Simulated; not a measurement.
# MgS (Niningerite): the effect of functional

MgS (Niningerite):

```xyz
2
Lattice="0.0000 2.6527 2.6527 2.6527 0.0000 2.6527 2.6527 2.6527 0.0000" Properties=species:S:1:pos:R:3 pbc="T T T"
S     2.6527    2.6527    2.6527
Mg    0.0000    0.0000    0.0000
```

The cell isn't the ideal one: volume scaled by 1.06.

Alike in all runs:

- Program: an electronic-structure code
- Task: single point
- Potentials or basis: all-electron LAPW, scalar-relativistic
- Basis error allowed: 0.001 eV/atom
- k mesh: 9 × 9 × 9
- Occupations: fermi-dirac, width 0.05 eV
- Spin: no spin polarisation

```csv
functional,cutoff,gap on the mesh (eV),pressure (GPa)
LDA,177 eV (chosen from the basis error),?,?
PBEsol,176 eV (chosen from the basis error),2.71,-4.8
r2SCAN,176 eV (chosen from the basis error),3.46,-4.2
```

Problem. What does the run with functional LDA give?

Solution. gap on the mesh 2.57 eV; pressure -6.8 GPa.

Caveats: an odd mesh through Γ misses points on the zone boundary, where band edges often lie.

Wall-clock times with 2 atoms in the input: LDA single point, 1.2 s; PBEsol single point, 1.3 s; r2SCAN single point, 1.8 s. They ran on one thread of AMD EPYC 9B45 (Zen 5). The times give a sense of scale, and aren't a controlled comparison. The hosts were shared, and the program was a development build.
